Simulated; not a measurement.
# LiCd: what symmetry allows forces and stress to be

```xyz
4
Lattice="0.0132 3.3396 3.3896 3.4028 0.0000 3.4028 3.3947 3.3447 0.0081" Properties=species:S:1:pos:R:3 pbc="T T T"
Li    1.7119    1.7456    1.6908
Li    0.0008   -0.0396   -0.0008
Cd    5.0752    5.0374    5.1331
Cd    3.4281    3.2830    3.3775
```

Level of theory: DFT PBE, scalar-relativistic, plane waves, PAW.

Plane waves to 420 eV, a k mesh through Γ of 10×10×10 on the computed 4-atom cell and Gaussian smearing (0.10 eV); no spin polarisation.

This distorted cell has space group Cm, with 2 operations.

Question: Without a calculation: in which directions can each atom feel a force?

Answer: A force must be left unchanged by every operation that keeps its atom in place, so it lies in the space that those operations leave fixed. Atoms that the group maps onto each other feel forces of one size.
```
atom site symmetry operations at the site equivalent to atom allowed force (Cartesian)
 Li1              m                       2                   1  in the plane normal to (0.71, 0.00, 0.71)
 Li2              m                       2                   2  in the plane normal to (0.71, 0.00, 0.71)
 Cd3              m                       2                   3  in the plane normal to (0.71, 0.00, 0.71)
 Cd4              m                       2                   4  in the plane normal to (0.71, 0.00, 0.71)
```

That leaves 8 independent force components of 12, tied by 2 conditions that the forces sum to zero, so 6 remain. A relaxation in this cell that keeps the symmetry moves the atoms in these directions alone.

Question: And the stress tensor?

Answer: It must be invariant under the point group, which leaves 4 independent components: xx = zz. Further linear relations between components hold in this frame.

Question: Do the computed values obey this?

Answer: Yes. Forces (eV/Å):
```
Li1 -0.001 -0.204  0.001
Li2 -0.019  0.130  0.019
Cd3  0.196 -0.265 -0.196
Cd4 -0.177  0.339  0.177
```

Stress (GPa, compression positive, xx yy zz yz xz xy): -0.05 -0.03 -0.05 0.41 -0.57 -0.41. The program imposes the same operations on density, forces and stress, so this confirms the analysis and is no independent test of the calculation.

Cost: the PBE single point behind this (4 atoms in its input) took 60 s (wall time) on one thread (processor not recorded). Command: `dft run input.yaml --threads 1 --pin off --max-ram 1331MiB --backend cpu --events-out ev --progress --plain --runs-dir out`. The program was a development build.
